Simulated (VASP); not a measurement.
Write an ASE script for VASP 6.6.1 that does the following.

- Task: band structure
- Functional: RPBE
- Potentials or basis: VASP PAW PBE potentials, release 64 (Au, Mn_pv)
- Cutoff: 520 eV
- k mesh: 6 × 6 × 6
- Occupations: methfessel-paxton, width 0.1 eV
- Spin: non-collinear spin, ferromagnetic start, spin-orbit coupling
- Starting moments: [[0.0, 0.0, 0.0], [2.309, 2.309, 2.309]] μB
- Hubbard terms: Au d U = 4 eV, J = 1.0 eV, Mn d U = 3 eV, J = 1.0 eV
- LDAUTYPE: 2
- Hund's J: 1
- Further INCAR settings: ALGO = Normal; EDIFF = 1.00e-06; NBANDS = 25; ISYM = 0

The structure of MnAu lies in MnAu.cif:

```cif
data_MnAu
_cell_length_a 3.20775807
_cell_length_b 3.20775807
_cell_length_c 3.20775807
_cell_angle_alpha 90.00000000
_cell_angle_beta 90.00000000
_cell_angle_gamma 90.00000000
_space_group_name_H-M_alt 'Pm-3m'
_space_group_name_Hall '-P 4 2 3'
_space_group_IT_number 221
loop_
_space_group_symop_operation_xyz
'x,y,z'
'-x,-y,-z'
'-y,x,z'
'y,-x,-z'
'-x,-y,z'
'x,y,-z'
'y,-x,z'
'-y,x,-z'
'x,-y,-z'
'-x,y,z'
'-y,-x,-z'
'y,x,z'
'-x,y,-z'
'x,-y,z'
'y,x,-z'
'-y,-x,z'
'z,x,y'
'-z,-x,-y'
'z,-y,x'
'-z,y,-x'
'z,-x,-y'
'-z,x,y'
'z,y,-x'
'-z,-y,x'
'-z,x,-y'
'z,-x,y'
'-z,-y,-x'
'z,y,x'
'-z,-x,y'
'z,x,-y'
'-z,y,x'
'z,-y,-x'
'y,z,x'
'-y,-z,-x'
'x,z,-y'
'-x,-z,y'
'-y,z,-x'
'y,-z,x'
'-x,z,y'
'x,-z,-y'
'-y,-z,x'
'y,z,-x'
'-x,-z,-y'
'x,z,y'
'y,-z,-x'
'-y,z,x'
'x,-z,y'
'-x,z,-y'
loop_
_atom_site_label
_atom_site_type_symbol
_atom_site_symmetry_multiplicity
_atom_site_Wyckoff_symbol
_atom_site_fract_x
_atom_site_fract_y
_atom_site_fract_z
_atom_site_occupancy
Au1 Au 1 a 0.0000000000 0.0000000000 0.0000000000 1
Mn1 Mn 1 b 0.5000000000 0.5000000000 0.5000000000 1
```

The cell comes from a database or a generator and needn't be the stable form of this composition.

One way to write it, as run:

run.py

```python
from ase.calculators.vasp import Vasp
from ase.dft.bandgap import bandgap
from ase.io import read

atoms = read('MnAu.cif', primitive_cell=True, subtrans_included=False)
atoms.set_initial_magnetic_moments([[0.0, 0.0, 0.0], [2.309, 2.309, 2.309]])
calc = Vasp(
    directory='calc',
    xc='rpbe',
    pp='PBE',
    setups='recommended',
    prec='Accurate',
    encut=520,
    ediff=1e-06,
    ismear=1,
    sigma=0.1,
    lreal=False,
    lasph=True,
    nelm=150,
    algo='Normal',
    isif=2,
    lwave=False,
    lcharg=True,
    lorbit=11,
    lsorbit=True,
    gga_compat=False,
    lorbmom=True,
    lmaxmix=4,
    ldautype=2,
    ldauprint=1,
    ldau_luj={'Au': {'L': 2, 'U': 4, 'J': 1.0}, 'Mn': {'L': 2, 'U': 3, 'J': 1.0}},
    kpts=[6, 6, 6],
    gamma=True,
    nbands=25,
)
atoms.calc = calc

print('energy (eV):', atoms.get_potential_energy())
print('free energy (eV):', atoms.get_potential_energy(force_consistent=True))
efermi = calc.get_fermi_level()
print('Fermi level (eV):', efermi)
path = atoms.cell.bandpath(npoints=60, eps=1e-4)
print('path:', path.path)
calc.set(kpts=path.kpts, reciprocal=True, icharg=11, isym=0, lcharg=False)
calc.calculate(atoms)
print('gap on the path (eV):', bandgap(calc, efermi=efermi)[0])
print('direct gap on the path (eV):', bandgap(calc, efermi=efermi, direct=True)[0])
```

Potentials or basis: VASP PAW PBE potentials, release 64 (Au, Mn_pv).

Run with:

```console
$ python run.py
```

Results of the run:

```
Net moment : 4.43 μB per cell
```

Caveat: the log is that of the step along the path at fixed density, whose energy, stress, charges and moments have no meaning; the U is typed as a test and isn't derived for this compound.

Wall time 4.3 min on 1 thread of AMD EPYC 7R13 Processor (Zen 3), with other jobs on the host, peak memory 0.21 GiB.
